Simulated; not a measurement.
# AlP (P6_3mc): further runs

Runs on AlP. Level: PBE. Tasks: single point.

Everything below comes from runs of the program. Logs are shortened: lines on timing, memory, paths and dates and some standing lists are left out, and cuts for length are marked.

**1. The structure**

The structure is hexagonal, space group P6_3mc (No. 186). Conventional cell: a = 3.863 Å, b = 3.863 Å, c = 6.341 Å, α = 90.00°, β = 90.00°, γ = 120.00°. Around P (site symmetry 3m) lie 4 Al at 2.37 to 2.38 Å. Al (site symmetry 3m) has 4 P at 2.37 to 2.38 Å as nearest neighbours.

Measurements of this composition are mostly on another form, of space group No. 216.

**2. Single point, PBE, 19.26 Å³/atom (volume scaled by 0.94)**

Contents of input.yaml:

```yaml
crystal:
  lattice:
    - [3.7846140713, 0.0, 0.0]
    - [-1.8923070357, 3.2775719293, 0.0]
    - [0.0, 0.0, 6.2119896189]
  atoms:
    - { symbol: P, position: [0.6666666667, 0.3333333333, 0.874931] }
    - { symbol: P, position: [0.3333333333, 0.6666666667, 0.374931] }
    - { symbol: Al, position: [0.6666666667, 0.3333333333, 0.500069] }
    - { symbol: Al, position: [0.3333333333, 0.6666666667, 6.9e-05] }
kpoints:
  mp_grid: { grid: [8, 8, 4] }
scf:
  occupations: { method: fermi_dirac, width: 0.05 }
hamiltonian:
  xc: pbe
  pseudopotentials: { kind: all_electron, lapw: { basis_error: 0.001 } }
output:
  forces: true
  stress: true
  eigenvalues: true
```

Potentials or basis: all-electron LAPW, scalar-relativistic.

Command:

```sh
> dft run input.yaml --threads 2 --pin off --max-ram 6144MiB --backend cpu --events-out ev --progress --plain --runs-dir out
```

The log of the run:

```text
Warning: RAYON_NUM_THREADS=2 ignored (pool sized by the plan → 2); use --threads N
LAPW: plane waves up to 7.754 Å⁻¹, error target 1.0e-3 eV per atom; small_component_spin mean_spin; Al in spheres of 1.189 Å, 11 of its electrons in bands, Dirac shells []; P in spheres of 1.130 Å, 13 of its electrons in bands, Dirac shells [] (how accurate: hamiltonian.pseudopotentials.lapw.basis_error, Limitations)
Engine: dft, aarch64-unknown-linux-gnu
Pseudopotentials: kind: all_electron
Pseudopotential: P, LAPW, valence charge 13, lapw/all_electron/scalar/gaussian/P, Koelling and Harmon's equation, gaussian nucleus
Pseudopotential: Al, LAPW, valence charge 11, lapw/all_electron/scalar/gaussian/Al, Koelling and Harmon's equation, gaussian nucleus
Functional definition: PBE
  parameter kappa = 0.804
  parameter beta = 0.06672455060314922
  exchange = pbe_x(kappa = kappa, mu = beta*pi^2/3)
  correlation = pbe_c(beta = beta)
Crystal: 4 atoms, lattice volume = 77.056 Å³
Basis set: ecut = 229.09700464360287 eV, 603 PW (Γ), exchange–correlation at level 2
Bands: 29, of which v1, the nominal top of the filled ones, is band 24 counted from 1 (23 counted from 0)
Symmetry: 12 space group operations
Space group: P63mc (ITA 186), of the structure as read, at distance tolerance 4.3e-5 Å
k-points: 30 of 256 (time reversal used)
Non-local potential: P, projectors of the file, none
Non-local potential: Al, projectors of the file, none
Initial density: superposition of atomic densities (chi_scale 0.1, normalization cell, long waves kept (reshape's long-wave potential 0.00 eV rms))
Initial wavefunctions: plane waves of lowest kinetic energy (no species holds an atomic orbital)
Functional: x = pbe(κ = 0.804, μ = 0.2195149727645171), c = pbe(β = 0.06672455060314922)
iter 1 solved again at ethr=5.26e-3 eV; its pass at ethr=1.00e-1 eV (dr2=2.52e0 eV) is discarded
SCF iter   1: F=—  HF=-31836.080798 eV  |F-HF|=—  |Δ(HF+E_count)|=         —  Δρ=4.76e-2  dr2=2.52e0  ethr=5.26e-3  ⟨swp⟩=2.0  Hψ=6219  notcnv=0
preconditioner: auto → Resta (q_TF=auto, 2.521 Å⁻¹)  ε∞=4.2  [insulator: Δε(μ)=2.507 eV  Ē_g=9.399 eV  σ=0.050 eV  W_gap=1.00  n_scr=22 (ndim 8)  ℏωp=16.9 eV  f_vac=0.000  D(μ)=0.00/eV (n_scr^D=0)  ε∞_Penn≈4.2]
SCF iter   2: F=—  HF=-31835.502678 eV  |F-HF|=—  |Δ(HF+E_count)|=   5.78e-1  Δρ=2.60e-2  dr2=7.25e-1  ethr=5.26e-3  ⟨swp⟩=2.0  Hψ=2460  notcnv=0
iter 3 solved again at ethr=1.22e-4 eV; its pass at ethr=1.51e-3 eV (dr2=5.87e-2 eV) is discarded
SCF iter   3: F=—  HF=-31835.362285 eV  |F-HF|=—  |Δ(HF+E_count)|=   1.40e-1  Δρ=6.79e-3  dr2=5.79e-2  ethr=1.22e-4  ⟨swp⟩=2.0  Hψ=4326  notcnv=0
SCF iter   4: F=—  HF=-31835.364714 eV  |F-HF|=—  |Δ(HF+E_count)|=         —  Δρ=1.35e-3  dr2=1.92e-3  ethr=1.21e-4  ⟨swp⟩=2.0  Hψ=2459  notcnv=0
the basis was enlarged: its passes take 2.3 MiB over the memory plan, 2 of 2 planned eigensolver slots
SCF iter   5: F=—  HF=-31835.366020 eV  |F-HF|=—  |Δ(HF+E_count)|=   1.31e-3  Δρ=5.15e-4  dr2=2.50e-4  ethr=4.00e-6  ⟨swp⟩=3.0  Hψ=2488  notcnv=0
SCF iter   6: F=—  HF=-31835.366454 eV  |F-HF|=—  |Δ(HF+E_count)|=   4.34e-4  Δρ=9.51e-5  dr2=1.04e-5  ethr=5.21e-7  ⟨swp⟩=3.0  Hψ=2562  notcnv=0
SCF iter   7: F=—  HF=-31835.366470 eV  |F-HF|=—  |Δ(HF+E_count)|=   1.65e-5  Δρ=3.31e-5  dr2=1.08e-6  ethr=2.17e-8  ⟨swp⟩=3.0  Hψ=2550  notcnv=0
SCF iter   8: F=-31835.366473 eV  HF=-31835.366473 eV  |F-HF|=1.67e-7  |Δ(HF+E_count)|=   2.60e-6  Δρ=1.00e-5  dr2=8.23e-8  ethr=2.25e-9  ⟨swp⟩=3.0  Hψ=2549  notcnv=0
SCF 1 converged in 8 iterations: F = -31835.366473 eV  dr2 = 8.23e-8
SCF converged after 8 iterations
Free energy (F): -31835.366473 eV
Harris-Foulkes:  -31835.366473 eV  (|F-HF|=1.67e-7)
Internal energy: -31835.366473 eV  (E = F + TS)
E sigma→0 (E₀):  -31835.366473 eV
Fermi energy:    7.940586 eV
--- Per-component energies (eV) ---
  E_band       = -2989.995717
  E_kinetic    = 31939.647094
  E_xc         = -2280.331143
  E_electrostatic = -61494.682424  (all electrons and nuclei)
  E_smearing   = -0.000000  (= −TS)
  E_closure    = 0.000000  (closes the sum)
  E_atoms      = -31814.814375  (free atoms, spherical and without spin; not in F)
  Σ components = -31835.366473   (vs F -31835.366473, Δ=0.00e0)
  Basis errors (estimates in eV, not in F): energy 4.8e-4 per atom: plane waves 4.4e-4 (2.6e-4 summed), levels above the bands 2.1e-36, relativity 8.9e-9, radial functions 4.0e-5, core shells 1.3e-13; eigenvalues (radial functions only) 1.2e-6; not estimated: angular momenta, meshes, grids; target (lapw.basis_error) 1.0e-3; muffin-tin radii Al 1.189 Å, P 1.130 Å
--- Forces (eV/Å), atoms counted from 1 ---
  atom   1  P      0.00000000     0.00000000    -0.01221181
  atom   2  P     -0.00000000    -0.00000000    -0.01221181
  atom   3  Al     0.00000000     0.00000000     0.01217625
  atom   4  Al    -0.00000000    -0.00000000     0.01217625
  max |Σ_I F_I| component: 7.11e-5 eV/Å
--- Stress (GPa, compression-positive) ---
        7.794619       0.000000      -0.000000
        0.000000       7.794619      -0.000000
       -0.000000      -0.000000       7.831428
  P = ⅓ Tr σ = 7.8069 GPa (78.069 kbar)
--- Band table (eV; the first three rows and the last of 30) ---
  k-point 0: bands = ["-159.8259", "-159.8259", "-110.2915", "-110.2915", "-110.2882", "-110.2882", "-110.2882", "-110.2882", "-95.4215", "-95.4215", "-56.8844", "-56.8839", "-56.8822", "-56.8822", "-56.8821", "-56.8821", "-4.9473", "-3.1256", "1.1013", "6.0237", "6.0237", "6.8836", "7.0055", "7.0055", "9.6124", "10.7797", "11.2995", "11.2995", "11.8510"]
  k-point 1: bands = ["-159.8259", "-159.8259", "-110.2915", "-110.2915", "-110.2882", "-110.2882", "-110.2882", "-110.2882", "-95.4215", "-95.4215", "-56.8843", "-56.8839", "-56.8822", "-56.8822", "-56.8821", "-56.8821", "-4.7634", "-3.5358", "1.8664", "5.6331", "6.1450", "6.1450", "6.8341", "6.8341", "9.8337", "11.2686", "11.3980", "11.3980", "12.1425"]
  k-point 2: bands = ["-159.8259", "-159.8259", "-110.2915", "-110.2915", "-110.2882", "-110.2882", "-110.2882", "-110.2882", "-95.4215", "-95.4215", "-56.8841", "-56.8841", "-56.8822", "-56.8822", "-56.8822", "-56.8822", "-4.2435", "-4.2435", "3.6001", "3.6001", "6.4650", "6.4650", "6.4650", "6.4650", "10.4584", "10.4584", "11.8055", "11.8055", "11.8055"]
  k-point 29: bands = ["-159.8259", "-159.8259", "-110.2915", "-110.2915", "-110.2882", "-110.2882", "-110.2882", "-110.2882", "-95.4215", "-95.4215", "-56.8841", "-56.8841", "-56.8825", "-56.8825", "-56.8824", "-56.8824", "-2.5935", "-2.5935", "1.5093", "1.5093", "3.5208", "3.5208", "5.6687", "5.6687", "10.1141", "10.1141", "11.8506", "11.8506", "13.2143"]
```

Wall time 12 s (2 threads of Arm Neoverse V1, shared host); peak memory 0.33 GiB.

What came out:

```
Free energy            : -31835.3665 eV
Pressure               : 7.8 GPa
Largest force          : 0.012 eV/Å
Band gap on the k mesh : 1.88 eV, indirect (least direct gap 2.61 eV)
```

**3. Single point, PBE, 19.67 Å³/atom (volume scaled by 0.96)**

input.yaml: that of step 2 with these lines changed.

```diff
@@ -2,5 +2,5 @@
   lattice:
-    - [3.7846140713, 0.0, 0.0]
-    - [-1.8923070357, 3.2775719293, 0.0]
-    - [0.0, 0.0, 6.2119896189]
+    - [3.8112671612, 0.0, 0.0]
+    - [-1.9056335806, 3.3006541822, 0.0]
+    - [0.0, 0.0, 6.2557374661]
   atoms:
```

Potentials or basis: all-electron LAPW, scalar-relativistic.

Command:

```sh
> dft run input.yaml --threads 2 --pin off --max-ram 6144MiB --backend cpu --events-out ev --progress --plain --runs-dir out
```

It took 12 s on 2 threads of Arm Neoverse V1, shared host; peak memory 0.32 GiB.

The run converged. Its results:

```yaml
Free_energy: -31835.4344 eV
Pressure: 5.5 GPa
Largest_force: 0.008 eV/Å
Band_gap_on_the_k_mesh: 1.90 eV, indirect (least direct gap 2.54 eV)
```

**4. Single point, PBE, 20.08 Å³/atom (volume scaled by 0.98)**

input.yaml: that of step 3 with these lines changed.

```diff
@@ -2,5 +2,5 @@
   lattice:
-    - [3.8112671612, 0.0, 0.0]
-    - [-1.9056335806, 3.3006541822, 0.0]
-    - [0.0, 0.0, 6.2557374661]
+    - [3.8375525929, 0.0, 0.0]
+    - [-1.9187762965, 3.3234180339, 0.0]
+    - [0.0, 0.0, 6.2988818465]
   atoms:
```

Command:

```sh
> dft run input.yaml --threads 2 --pin off --max-ram 6144MiB --backend cpu --events-out ev --progress --plain --runs-dir out
```

It took 12 s on 2 threads of Arm Neoverse V1, shared host; peak memory 0.32 GiB.

Results (log left out):

```yaml
Free_energy: -31835.4800 eV
Pressure: 3.4 GPa
Largest_force: 0.004 eV/Å
Band_gap_on_the_k_mesh: 1.93 eV, indirect (least direct gap 2.47 eV)
```

**5. Single point, PBE, 20.49 Å³/atom**

input.yaml: that of step 4 with these lines changed.

```diff
@@ -2,5 +2,5 @@
   lattice:
-    - [3.8375525929, 0.0, 0.0]
-    - [-1.9187762965, 3.3234180339, 0.0]
-    - [0.0, 0.0, 6.2988818465]
+    - [3.8634827889, 0.0, 0.0]
+    - [-1.9317413945, 3.3458742423, 0.0]
+    - [0.0, 0.0, 6.34144315]
   atoms:
```

Command:

```sh
> dft run input.yaml --threads 2 --pin off --max-ram 6144MiB --backend cpu --events-out ev --progress --plain --runs-dir out
```

It took 12 s on 2 threads of Arm Neoverse V1, shared host; peak memory 0.32 GiB.

The run converged. Its results:

```
Free energy            : -31835.5055 eV
Pressure               : 1.6 GPa
Band gap on the k mesh : 1.95 eV, indirect (least direct gap 2.41 eV)
```

**6. Single point, PBE, 20.90 Å³/atom (volume scaled by 1.02)**

input.yaml: that of step 5 with these lines changed.

```diff
@@ -2,5 +2,5 @@
   lattice:
-    - [3.8634827889, 0.0, 0.0]
-    - [-1.9317413945, 3.3458742423, 0.0]
-    - [0.0, 0.0, 6.34144315]
+    - [3.8890695133, 0.0, 0.0]
+    - [-1.9445347567, 3.3680329956, 0.0]
+    - [0.0, 0.0, 6.3834406862]
   atoms:
```

Potentials or basis: all-electron LAPW, scalar-relativistic.

Command:

```sh
> dft run input.yaml --threads 2 --pin off --max-ram 6144MiB --backend cpu --events-out ev --progress --plain --runs-dir out
```

It took 12 s on 2 threads of Arm Neoverse V1, shared host; peak memory 0.32 GiB.

Results (log left out):

```
Free energy            : -31835.5128 eV
Pressure               : -0.1 GPa
Band gap on the k mesh : 1.96 eV, indirect (least direct gap 2.35 eV)
```

**7. Single point, PBE, 21.31 Å³/atom (volume scaled by 1.04)**

input.yaml: that of step 6 with these lines changed.

```diff
@@ -2,5 +2,5 @@
   lattice:
-    - [3.8890695133, 0.0, 0.0]
-    - [-1.9445347567, 3.3680329956, 0.0]
-    - [0.0, 0.0, 6.3834406862]
+    - [3.9143239191, 0.0, 0.0]
+    - [-1.9571619596, 3.3899039526, 0.0]
+    - [0.0, 0.0, 6.4248927612]
   atoms:
```

Command:

```sh
> dft run input.yaml --threads 2 --pin off --max-ram 6144MiB --backend cpu --events-out ev --progress --plain --runs-dir out
```

Run time: 12 s. Hardware: 2 threads of Arm Neoverse V1, shared host; peak memory 0.32 GiB.

It converged, with:

```yaml
Free_energy: -31835.5037 eV
Pressure: -1.6 GPa
Largest_force: 0.006 eV/Å
Band_gap_on_the_k_mesh: 1.98 eV, indirect (least direct gap 2.28 eV)
```

**8. Single point, PBE, 21.72 Å³/atom (volume scaled by 1.06)**

input.yaml: that of step 7 with these lines changed.

```diff
@@ -2,5 +2,5 @@
   lattice:
-    - [3.9143239191, 0.0, 0.0]
-    - [-1.9571619596, 3.3899039526, 0.0]
-    - [0.0, 0.0, 6.4248927612]
+    - [3.9392565908, 0.0, 0.0]
+    - [-1.9696282954, 3.4114962797, 0.0]
+    - [0.0, 0.0, 6.4658167484]
   atoms:
```

Command:

```sh
> dft run input.yaml --threads 2 --pin off --max-ram 6144MiB --backend cpu --events-out ev --progress --plain --runs-dir out
```

Wall time 11 s (2 threads of Arm Neoverse V1, shared host); peak memory 0.32 GiB.

Results (log left out):

- Free energy: -31835.4797 eV
- Pressure: -3.0 GPa
- Largest force: 0.009 eV/Å
- Band gap on the k mesh: 1.99 eV, indirect (least direct gap 2.22 eV)

**9. The reference run**

An earlier run on the cell as given: functional PBE; potentials or basis all-electron LAPW, scalar-relativistic; cutoff 216 eV (chosen from the basis error); basis error allowed 0.001 eV/atom; k mesh 8 × 8 × 4; occupations fermi-dirac, width 0.05 eV; no spin polarisation.

* Pressure: 1.6 GPa
* Band gap on the k mesh: 1.95 eV, indirect (least direct gap 2.41 eV)
* Loewdin charges: P -0.32; Al +0.38 e
